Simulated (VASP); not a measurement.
Write the native input for VASP 6.6.1 that does the following.

| Item | Value |
| --- | --- |
| Task | single point |
| Functional | PBE |
| Potentials or basis | VASP PAW PBE potentials, release 64 (Ba_sv, O) |
| Cutoff | 520 eV |
| k mesh | 9 × 9 × 4 |
| Occupations | gaussian, width 0.02 eV |
| Spin | no spin polarisation |
| Dipole correction | no |
| Further INCAR settings | ALGO = Fast; EDIFF = 1e-06; NBANDS = 24 |

The structure of BaO lies in POSCAR:

```
BaO
1.0
    3.8129254928      0.0000000000      0.0000000000
   -1.9064627464      3.3020903395      0.0000000000
    0.0000000000      0.0000000000      6.6433533040
Ba O
2 2
Direct
    0.3333333333      0.6666666667      0.2500000000
    0.6666666667      0.3333333333      0.7500000000
    0.0000000000      0.0000000000      0.5000000000
    0.0000000000      0.0000000000      0.0000000000
```

The cell comes from a database or a generator and needn't be the stable form of this composition.

The input as run:

INCAR

```
ALGO     = Fast           # electronic algorithm
EDIFF    = 1E-6           # SCF threshold, eV
ENCUT    = 520            # plane-wave cutoff, eV
GGA      = PE             # functional
ISIF     = 2              # what is computed and relaxed
ISMEAR   = 0              # smearing method
LASPH    = True           # aspherical terms in the spheres
LCHARG   = True           # write CHGCAR
LELF     = True           # ELF
LREAL    = False          # projectors in reciprocal space
LVHAR    = True         
LWAVE    = False          # write WAVECAR
NBANDS   = 24             # bands
NELM     = 100            # most SCF steps
PREC     = Accurate       # precision mode
SIGMA    = 0.02           # smearing width, eV
```

KPOINTS

```
k-points
0
Gamma
  9 9 4
```

Potentials or basis: VASP PAW PBE potentials, release 64 (Ba_sv, O).

Run with:

```sh
$ cat potpaw_PBE.64/Ba_sv/POTCAR potpaw_PBE.64/O/POTCAR > POTCAR
$ mpirun -np 1 vasp_std > vasp.out
```

It gave:

- Pressure: 1.7 GPa
- Band gap on the k mesh: 2.42 eV, indirect (least direct gap 2.51 eV)

Caveat: spin-orbit coupling is left out, which moves the levels of the heavy elements; an odd mesh through Γ misses points on the zone boundary, where band edges often lie.

Run time: 44 s on 1 thread of Intel(R) Xeon(R) 6975P-C (Granite Rapids), on a shared host, peak memory 0.22 GiB.
